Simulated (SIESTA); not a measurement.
**GeSe under changes of volume**

One of the cells (22.567 Å³/atom); the others are scaled copies at fixed shape and fractional positions:

```
CELL_PARAMETERS angstrom
10.79000 0.00000 0.00000
0.00000 3.82000 0.00000
0.00000 0.00000 4.38000
ATOMIC_POSITIONS crystal
Se 0.14800 0.25000 0.50300
Se 0.64800 0.25000 0.99700
Se 0.35200 0.75000 0.00300
Se 0.85200 0.75000 0.49700
Ge 0.87900 0.25000 0.10600
Ge 0.37900 0.25000 0.39400
Ge 0.62100 0.75000 0.60600
Ge 0.12100 0.75000 0.89400
```

- Program: SIESTA 5.4.2
- Functional: xPBE
- Potentials or basis: PseudoDojo 0.4 standard (PBE files)
- Basis: DZP (energy shift 0.002 Ry)
- Grid cutoff: 800 Ry
- Energy shift: 0.002 Ry
- k mesh: 3 × 7 × 6
- Occupations: fermi-dirac, width 0.05 eV
- Spin: no spin polarisation

| volume (Å³/atom) | energy over the lowest point (meV/atom) | pressure (GPa) | gap on the mesh (eV) | largest force (eV/Å) |
| --- | --- | --- | --- | --- |
| 21.213 | 146.90 | 14.1 | 0.59 | 1.494 |
| 21.664 | 110.31 | 12.1 | 0.63 | 1.270 |
| 22.115 | 79.00 | 10.2 | 0.68 | 1.112 |
| 22.567 | ? | ? | ? | ? |
| 23.018 | 31.06 | 7.0 | 0.76 | 0.764 |
| 23.469 | 13.52 | 5.5 | 0.80 | 0.617 |
| 23.921 | 0.00 | 4.2 | 0.84 | 0.486 |

**Question.** What does the run at 22.567 Å³/atom give?

**Answer.** Energy over the lowest point 52.84 meV/atom; pressure 8.5 GPa; gap on the mesh 0.72 eV; largest force 0.937 eV/Å.

Worked out: A Birch-Murnaghan fit of order 3 (a polynomial in V^(-2/3)) to the other rows has no minimum within the range. It gives 52.70 meV/atom at 22.567 Å³/atom, against the run's 52.84, and -dE/dV = 8.5 GPa, against 8.5. A straight line through the other rows of the gap, of slope 2.09 eV per unit of ln V, gives 0.72 eV, against the run's 0.72.

Energies are extrapolated to zero smearing.

Caveats: semicore shells carry a single zeta, which can move pressures by several GPa and volumes by a few percent; the potentials were made for another functional, which shifts forces and pressure; an odd mesh through Γ misses points on the zone boundary, where band edges often lie; the basis of atomic orbitals isn't converged, which shifts pressures, moduli and gaps. Spin-orbit coupling on Ge, Se is left out.

Time and hardware: 7 timed runs behind this (xPBE single point; inputs of 8 atoms) took 3.5 to 4 min of wall time each (median 3.7 min), on one thread of Arm Neoverse V2. Launch command of the longest: `siesta < GeSe.fdf > GeSe.out 2>&1`. The hosts were shared, so the times are rough.
